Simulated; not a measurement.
Input and command of a plane-wave DFT calculation:

```yaml
crystal:
  lattice:
    - [1.7486984309, 1.0096115098, 6.827]
    - [-1.7486984309, 1.0096115098, 6.827]
    - [0.0, -2.0192230197, 6.827]
  atoms:
    - { symbol: Cr, position: [0.0, 0.0, 0.0], spin: 3.0 }
    - { symbol: Ag, position: [0.156, 0.156, 0.156] }
    - { symbol: S, position: [0.2713, 0.2713, 0.2713] }
    - { symbol: S, position: [0.7341, 0.7341, 0.7341] }
basis:
  ecutwfc: 420
kpoints:
  mp_grid: { grid: [12, 12, 12] }
hamiltonian:
  xc: pbe
scf:
  occupations: { method: gaussian, width: 0.02 }
output:
  forces: true
  stress: true
  eigenvalues: true
  populations: true
  write_density: true
  write_potential: true
  elf: true
  volumetric_format: npy
magnetization:
  spin_polarized: true
relax:
  adjacent_minimum: "off"
  f_tol: 0.01
  max_steps: 60
  cell: { stress_tol: 0.05 }
```

```bash
dft run input.yaml --threads 1 --pin off --max-ram 2560MiB --backend cpu --events-out ev --progress --plain --runs-dir out
```

Processor: Arm Neoverse V1, 1 thread, on a host shared with other jobs.

**Question.** Estimate time, memory and problem size.

**Answer.** About 11 min on 1 thread of Arm Neoverse V1, on a shared host, peak memory 0.83 GiB. It solves 29 bands at 189 k points (the mesh reduced by the symmetry that the task leaves, which can be less than the crystal's) with about 1445 plane waves (on the last cell), in 45 SCF iterations over 6 ionic steps.
